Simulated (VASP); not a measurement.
Crystal: BaFeO3.

```xyz
5
Lattice="4.0200 0.0000 0.0000 0.0000 4.0200 0.0000 0.0000 0.0000 4.0200" Properties=species:S:1:pos:R:3 pbc="T T T"
Ba    0.0000    0.0000    0.0000
Fe    2.0100    2.0100    2.0100
O     2.0100    0.0000    2.0100
O     0.0000    2.0100    2.0100
O     2.0100    2.0100    0.0000
```

- Program: VASP 6.6.1
- Task: single point
- Functional: PBE
- Potentials or basis: VASP PAW PBE potentials, release 64 (Ba_sv, Fe, O)
- Cutoff: 520 eV
- k mesh: 7 × 7 × 7
- Occupations: fermi-dirac, width 0.05 eV
- Spin: collinear spin, ferromagnetic start
- Starting moments: [0.0, 3.0, 0.0, 0.0, 0.0] μB

On this cell: pressure -4.3 GPa; largest force zero by symmetry; net moment 3.86 μB per cell; site moments Ba +0.02; Fe +3.14; O +0.17 μB; band gap on the k mesh none (metal or under the smearing width).

The same run follows on a disturbed copy (atoms moved at random, drawn with an rms of 0.05 Å):

```
Ba Fe O
1.0
     4.02000    0.00000    0.00000
     0.00000    4.02000    0.00000
     0.00000    0.00000    4.02000
Ba Fe O
1 1 3
Cartesian
  -0.0075 0.0650 -0.0372
  2.0121 2.0223 2.0429
  2.0724 -0.0250 2.0722
  -0.0039 1.9864 2.0105
  2.0303 2.0578 -0.0533
```

**Question.** What does the disturbed cell give?

**Answer.** The energy (extrapolated to zero smearing) moves by +11.1 meV/atom; pressure -3.4 GPa; largest force 0.646 eV/Å; net moment 3.86 μB per cell; site moments Ba +0.02; Fe +3.13; O +0.17, +0.18 μB; band gap on the k mesh none (metal or under the smearing width).

Forces in eV/Å, atoms in the order of the input:
```
Ba   0.151 -0.331  0.315
Fe   0.116  0.269  0.165
O   -0.368  0.168 -0.504
O    0.251  0.128 -0.191
O   -0.150 -0.234  0.215
```

Stress tensor (GPa, compression positive):
```
-3.86 -0.05  0.12
-0.05 -3.60 -0.39
 0.12 -0.39 -2.85
```

Caveats: a cell with one magnetic atom can't hold antiferromagnetic order, which such compounds often take; semilocal functionals often make such compounds metallic where correlation or magnetic order opens a gap, which also shifts bond lengths.

Timing: of two timed runs behind this (PBE single point; inputs of 5 atoms), the shorter took 71 s of wall time and the longer 9.7 min, on one MPI rank of Intel Xeon Platinum 8559C (Emerald Rapids). Launch command: `mpirun -np 1 vasp_std > vasp.out`. The hosts were shared with other jobs, which can slow a run.
